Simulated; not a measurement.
**TePd under changes of volume**

One of the cells (21.171 Å³/atom); the others are scaled copies at fixed shape and fractional positions:

```
CELL_PARAMETERS angstrom
4.15210 0.00000 0.00000
-2.07605 3.59582 0.00000
0.00000 0.00000 5.67190
ATOMIC_POSITIONS crystal
Te 0.66667 0.33333 0.75000
Te 0.33333 0.66667 0.25000
Pd 0.00000 0.00000 0.50000
Pd 0.00000 0.00000 0.00000
```

- Program: an electronic-structure code
- Functional: LDA
- Potentials or basis: all-electron LAPW, scalar-relativistic
- Cutoff: 237 eV (chosen from the basis error)
- Basis error allowed: 0.002 eV/atom
- k mesh: 7 × 7 × 5
- Occupations: fermi-dirac, width 0.05 eV
- Spin: no spin polarisation

```tsv
volume (Å³/atom)	energy over the lowest point (meV/atom)	pressure (GPa)
19.900	8.21	4.5
20.324	0.43	1.5
20.747	0.00	-1.1
21.171	6.07	-3.4
21.594	?	?
22.018	34.68	-7.2
22.441	55.94	-8.8
```

Problem. What does the run at 21.594 Å³/atom give?

Solution. Energy over the lowest point 17.85 meV/atom; pressure -5.4 GPa.

Worked out: A Birch-Murnaghan fit of order 3 (a polynomial in V^(-2/3)) to the other rows has its minimum at 20.56 Å³/atom with B0 = V·E''(V) = 126 GPa and B' = 5.1 at fixed shape and positions, which overstates the stiffness. It gives 17.83 meV/atom at 21.594 Å³/atom, against the run's 17.85, and -dE/dV = -5.5 GPa, against -5.4.

Energies are extrapolated to zero smearing.

The runs don't all hold the same shells in valence.

Cost: 7 timed runs behind this (LDA single point; inputs of 4 atoms) needed 13 to 15 s of wall time each (median 13 s), on 2 threads of Arm Neoverse V1. Launch command: `dft run input.yaml --threads 2 --pin off --max-ram 6144MiB --backend cpu --events-out ev --progress --plain --runs-dir out`. The hosts were shared with other jobs. The program was a development build.
